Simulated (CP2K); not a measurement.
**InAs under changes of volume**

One of the cells (28.529 Å³/atom); the others are scaled copies at fixed shape and fractional positions:

```
In As
1.0
     4.31140    0.00000    0.00000
    -2.15570    3.73378    0.00000
     0.00000    0.00000    7.08879
In As
2 2
Direct
  0.33333 0.66667 0.00059
  0.66667 0.33333 0.50059
  0.33333 0.66667 0.37491
  0.66667 0.33333 0.87491
```

Measurements of this composition are mostly on another form, of space group No. 216.

| Item | Value |
| --- | --- |
| Program | CP2K 2026.2 |
| Functional | PBE |
| Potentials or basis | POTENTIAL_UZH In GTH-PBE-q13, As GTH-PBE-q5; TZVP-MOLOPT-PBE-GTH basis |
| Density cutoff | 6123 eV |
| k mesh | 7 × 7 × 4 |
| Occupations | fermi-dirac, width 0.05 eV |
| Spin | no spin polarisation |

```csv
volume (Å³/atom),energy over the lowest point (meV/atom),pressure (GPa),largest force (eV/Å)
26.817,56.82,6.7,0.030
27.387,35.85,5.1,0.025
27.958,?,?,?
28.529,9.40,2.4,0.014
29.099,2.79,1.3,0.009
29.670,0.00,0.3,0.004
30.240,0.63,-0.6,0.001
```

**Question.** What does the run at 27.958 Å³/atom give?

**Answer.** Energy over the lowest point 20.21 meV/atom; pressure 3.7 GPa; largest force 0.019 eV/Å.

Worked out: A Birch-Murnaghan fit of order 3 (a polynomial in V^(-2/3)) to the other rows has its minimum at 29.84 Å³/atom with B0 = V·E''(V) = 48 GPa and B' = 4.9 at fixed shape and positions, which overstates the stiffness. It gives 20.23 meV/atom at 27.958 Å³/atom, against the run's 20.21, and -dE/dV = 3.7 GPa, against 3.7.

Energies are extrapolated to zero smearing.

Caveats: the basis of atomic orbitals isn't converged, which shifts pressures, moduli and gaps.

Time and hardware: 7 timed runs behind this (PBE single point; inputs of 4 atoms) took 46 to 69 s of wall time each (median 50 s), on one thread of Arm Neoverse V2. Launch command: `OMP_NUM_THREADS=1 cp2k.psmp -i inas_eos.inp -o inas_eos.out`. The hosts were shared with other jobs, which can slow a run.
